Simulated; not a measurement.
## CaO with Sb replacing Ca: Gradients around a point defect

Defect: Sb replacing Ca, cell charge +1, 54 atoms; a supercell of CaO (rock salt type, Fm-3m) built from a COD entry, with all atoms left at the host's positions.

```
CELL_PARAMETERS angstrom
0.00000 7.21950 7.21950
7.21950 0.00000 7.21950
7.21950 7.21950 0.00000
ATOMIC_POSITIONS crystal
Sb 0.00000 0.00000 0.00000
Ca 0.00000 0.00000 0.33333
Ca 0.00000 0.00000 0.66667
Ca 0.00000 0.33333 0.00000
Ca 0.00000 0.33333 0.33333
Ca 0.00000 0.33333 0.66667
Ca 0.00000 0.66667 0.00000
Ca 0.00000 0.66667 0.33333
Ca 0.00000 0.66667 0.66667
Ca 0.33333 0.00000 0.00000
Ca 0.33333 0.00000 0.33333
Ca 0.33333 0.00000 0.66667
Ca 0.33333 0.33333 0.00000
Ca 0.33333 0.33333 0.33333
Ca 0.33333 0.33333 0.66667
Ca 0.33333 0.66667 0.00000
Ca 0.33333 0.66667 0.33333
Ca 0.33333 0.66667 0.66667
Ca 0.66667 0.00000 0.00000
Ca 0.66667 0.00000 0.33333
Ca 0.66667 0.00000 0.66667
Ca 0.66667 0.33333 0.00000
Ca 0.66667 0.33333 0.33333
Ca 0.66667 0.33333 0.66667
Ca 0.66667 0.66667 0.00000
Ca 0.66667 0.66667 0.33333
Ca 0.66667 0.66667 0.66667
O 0.16667 0.16667 0.16667
O 0.16667 0.16667 0.50000
O 0.16667 0.16667 0.83333
O 0.16667 0.50000 0.16667
O 0.16667 0.50000 0.50000
O 0.16667 0.50000 0.83333
O 0.16667 0.83333 0.16667
O 0.16667 0.83333 0.50000
O 0.16667 0.83333 0.83333
O 0.50000 0.16667 0.16667
O 0.50000 0.16667 0.50000
O 0.50000 0.16667 0.83333
O 0.50000 0.50000 0.16667
O 0.50000 0.50000 0.50000
O 0.50000 0.50000 0.83333
O 0.50000 0.83333 0.16667
O 0.50000 0.83333 0.50000
O 0.50000 0.83333 0.83333
O 0.83333 0.16667 0.16667
O 0.83333 0.16667 0.50000
O 0.83333 0.16667 0.83333
O 0.83333 0.50000 0.16667
O 0.83333 0.50000 0.50000
O 0.83333 0.50000 0.83333
O 0.83333 0.83333 0.16667
O 0.83333 0.83333 0.50000
O 0.83333 0.83333 0.83333
```

Sites (sets of like atoms) are named by element and the number of their first atom in this list.

The defect sits at fractional position (0.0000, 0.0000, 0.0000).

The numbers come from a DFT calculation (PBE, plane waves and PAW, scalar-relativistic, 420 eV cutoff, Γ-centred 2×2×2 k-points, Fermi–Dirac smearing 0.01 eV, cell charge +1).

C_Q = eQV_zz/h, which is 24.18 MHz for Q = 1 b and V_zz = 10²¹ V/m²; η = (V_xx − V_yy)/V_zz.

Moments used: Q(121Sb) = -543.0 mb; Q(17O) = -25.58 mb; Q(43Ca) = -40.80 mb.

(1) List the sites by distance from the defect with their parameters.

Results:

(1) The run is not spin-polarised.

```tsv
site	atoms alike	distance (Å)	to the next image (Å)	V_zz (10²¹ V/m²)	η	C_Q (MHz)
Sb	1	0.00	10.21	0.00	–	0
O30	6	2.41	8.68	4.29	0.00	-2.65
Ca2	12	3.40	6.81	-0.51	0.41	0.503
O28	8	4.17	7.22	0.17	0.00	-0.107
Ca15	6	4.81	7.61	0.86	0.00	-0.846
O32	12	5.38	5.38	0.27	0.44	-0.167
Ca5	8	5.89	5.89	0.014	0.00	-0.014
O41	1	7.22	7.22	0.00	–	0
```

In the pure host every site is cubic and has no gradient, so all of these come from the defect and its images; values under about 0.05 can also be numerical noise.

The impurity has 6 O at 2.41 Å, 12 Ca at 3.40 Å.

The defect repeats with the cell of 54 atoms, so it feels its images. O32, Ca5 and O41 lie about as near to a second image as to the first, so V_zz and η there (zeros too) aren't those beside a lone defect. A uniform background compensates the cell's charge. Without spin–orbit coupling (the program notes it for Sb) the gradients can shift by some per cent, and by up to a factor of two, as the program warns. The neighbours have not yet relaxed around the defect (largest force 0.48 eV/Å), and relaxing can change the values around it severalfold.

Time and hardware: the run behind this (54 atoms in its input) took 71 s (wall time) on one thread of Intel Xeon Platinum 8259CL (Skylake/Cascade Lake), with a peak memory of 1.5 GiB. The command was `dft run input.yaml --threads 1 --pin off --max-ram 3072MiB --backend cpu --events-out ev --progress --plain --runs-dir out`. The machine was shared with other jobs. The program was a development build.
